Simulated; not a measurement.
Here is a calculation.

File input.yaml:

```yaml
crystal:
  lattice:
    - [2.881, 0.0, 0.0]
    - [0.0, 2.881, 0.0]
    - [0.0, 0.0, 2.881]
  atoms:
    - { symbol: Ni, position: [0.5, 0.5, 0.5], spin: 1.0 }
    - { symbol: Al, position: [0.0, 0.0, 0.0] }
kpoints:
  mp_grid: { grid: [9, 9, 9] }
  band_path:
    path:
      - [0.0, 0.0, 0.0]
      - [0.0, 0.5, 0.0]
      - [0.5, 0.5, 0.0]
      - [0.0, 0.0, 0.0]
      - [0.5, 0.5, 0.5]
      - [0.0, 0.5, 0.0]
    npoints: 8
scf:
  occupations: { method: fermi_dirac, width: 0.05 }
hamiltonian:
  xc: r2scan
  pseudopotentials: { kind: all_electron, lapw: { basis_error: 0.001 } }
magnetization:
  spin_polarized: true
output:
  forces: true
  stress: true
  eigenvalues: true
```

Potentials or basis: all-electron LAPW, scalar-relativistic.

Run with:

```sh
$ dft run input.yaml --threads 2 --pin off --max-ram 6144MiB --backend cpu --events-out ev --progress --plain --runs-dir out
```

(1) Predict the absolute moment.

(2) Predict the net moment.

(3) Estimate the pressure.

## Answers

(1) 0.00 μB per cell.

(2) 0.00 μB per cell.

(3) -3.1 GPa.

Caveat: the starting moments weren't kept.

Time and hardware: the r2SCAN band structure behind this (2 atoms in its input) took 16 s on 2 threads of Arm Neoverse V2, with a peak memory of 0.48 GiB. The host was shared with other jobs. The program was a development build.
